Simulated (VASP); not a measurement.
A run of VASP 6.6.1 is set up as follows.

INCAR

```
PREC = Accurate
ENCUT = 520
EDIFF = 1E-7
ISMEAR = 0
SIGMA = 0.1
LREAL = False
LASPH = True
NELM = 100
ALGO = Normal
ISIF = 2
LWAVE = False
LCHARG = False
GGA = PE
NBANDS = 16
```

KPOINTS

```
Automatic mesh
0
Gamma
  18 18 18
```

POSCAR

```
AgO
1.0
    0.0000000000      2.5231084557      2.5231084557
    2.5231084557      0.0000000000      2.5231084557
    2.5231084557      2.5231084557      0.0000000000
Ag O
1 1
Direct
    0.0000000000      0.0000000000      0.0000000000
    0.7500000000      0.7500000000      0.7500000000
```

Potentials or basis: VASP PAW PBE potentials, release 64 (Ag, O).

The run is started by

```bash
$ cat potpaw_PBE.64/Ag/POTCAR potpaw_PBE.64/O/POTCAR > POTCAR
$ mpirun -np 1 vasp_std > vasp.out
```

**Question.** Predict the band gap on the k mesh.

**Answer.** None (metal or under the smearing width).

**Question.** What does it give for the pressure?

**Answer.** -0.1 GPa.

Caveat: an odd number of electrons without spin polarisation forces a metal; a magnetic or distorted state may lie lower.

The PBE single point behind this (2 atoms in its input) needed 65 s (wall time) on one MPI rank of AMD EPYC 9R45 (Zen 5). The host was shared, so the time is rough.
